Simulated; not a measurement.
## Compressing InP: a fit and a missing row

InP, P6_3mc, a = 4.207 Å, c = 6.902 Å. This isn't the usual stable structure of the compound. The program: PBE, PAW, 420 eV, Γ-centred 12×12×6 mesh on 4 atoms, Gaussian smearing 0.02 eV; no spin polarisation. Shape and atoms are relaxed at each volume; pressure is positive in compression.

| V (Å³/atom) | P (GPa) |
| --- | --- |
| 23.280 | ? |
| 24.073 | 6.95 |
| 24.867 | 4.22 |
| 25.661 | 1.93 |
| 26.454 | -0.01 |
| 27.248 | -1.64 |
| 28.042 | -3.01 |
| 29.100 | -4.49 |

Task: Take V0 = 26.454 Å³/atom, count pressures from its P0 = -0.01 GPa, fit the third-order Birch–Murnaghan form to the other rows, and predict the missing pressure.

Result: With the Eulerian strain f = ½[(V0/V)^(2/3) − 1] and y = (P − P0)/[3f(1 + 2f)^(5/2)], the form is the line y = B0 + 1.5 B0 (B0′ − 4) f. Rows (f, y): 0.03245, 61.1; 0.02105, 60.4; 0.01025, 60.0; -0.00976, 58.5; -0.01906, 57.8; -0.03079, 56.9. Means f = 0.0006900, y = 59.117; Σ(Δf)² = 0.003005, ΣΔfΔy = 0.1998; the slope is their ratio. y = 59.07 + 66.49 f GPa, so B0 = 59.1 GPa and B0′ = 4 + 2 × (66.49)/(3 × 59.07) = 4.75. At V = 23.280, f = 0.04447, y = 62.03 and P = 10.23 GPa. The run gave 10.17 GPa, so the fit is 0.06 GPa too high, a small miss on the scale of the series.

Wall time of the runs with 4 atoms in the input, where recorded: PBE fixed-volume relaxation (7 runs), 17 to 28 s each on one thread of AMD EPYC 9R14 (Zen 4); PBE cell relaxation, 41 s on one thread of Intel Xeon Platinum 8488C (Sapphire Rapids). This isn't a like-for-like benchmark. The hosts were shared, and the program was a development build.
